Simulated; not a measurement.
# MnCuO2 (Crednerite) under changes of volume

One of the cells (11.378 Å³/atom); the others are scaled copies at fixed shape and fractional positions:

```
Cu Mn O
1.0
     2.76500   -1.44200    0.00000
     2.76500    1.44200    0.00000
    -1.48671    0.00000    5.70755
Cu Mn O
1 1 2
Cartesian
  2.0216 0.0000 2.8538
  0.0000 0.0000 0.0000
  1.9554 0.0000 4.8914
  2.0879 0.0000 0.8162
```

| Property | Result |
| --- | --- |
| Program | unnamed code |
| Functional | PBE |
| Potentials or basis | built-in PAW |
| Cutoff | 420 eV (not typed: the program's choice for these potentials) |
| k mesh | 10 × 10 × 5 |
| Occupations | fermi-dirac, width 0.05 eV |
| Spin | collinear spin, ferromagnetic start |
| Starting moments | [0.6, 4.0, 0.0, 0.0] μB |

| volume (Å³/atom) | energy over the lowest point (meV/atom) | pressure (GPa) | moment (μB per cell) | largest force (eV/Å) |
| --- | --- | --- | --- | --- |
| 10.696 | ? | ? | ? | ? |
| 10.923 | 141.22 | 30.4 | 3.70 | 7.019 |
| 11.151 | 100.97 | 25.8 | 3.77 | 6.647 |
| 11.378 | 67.17 | 21.5 | 3.81 | 6.282 |
| 11.606 | 39.35 | 17.4 | 3.84 | 5.929 |
| 11.834 | 17.14 | 13.7 | 3.86 | 5.591 |
| 12.061 | 0.00 | 10.4 | 3.88 | 5.272 |

What does the run at 10.696 Å³/atom give?

Energy over the lowest point 188.21 meV/atom; pressure 35.3 GPa; moment 3.60 μB per cell; largest force 7.391 eV/Å.

Worked out: A Birch-Murnaghan fit of order 3 (a polynomial in V^(-2/3)) to the other rows has no minimum within the range. It gives 188.36 meV/atom at 10.696 Å³/atom, against the run's 188.21, and -dE/dV = 35.8 GPa, against 35.3. A parabola through the other rows of the moment, of slope 0.332 μB per Å³/atom there, extrapolates to 3.64 μB, against the run's 3.60.

Energies are extrapolated to zero smearing.

Caveats: the cell's inner coordinates are idealised or old, which leaves forces on the atoms; only a ferromagnetic start was run, and an antiferromagnetic order may lie lower in energy.

Timing: 7 timed runs behind this (PBE single point; inputs of 4 atoms) took 12 to 15 s of wall time each (median 14 s), on 2 threads of Intel Xeon Platinum 8488C (Sapphire Rapids). Launch command: `dft run input.yaml --threads 2 --pin off --max-ram 5120MiB --backend cpu --events-out ev --progress --plain --runs-dir out`. The hosts were shared, so the times are rough. The program was a development build.
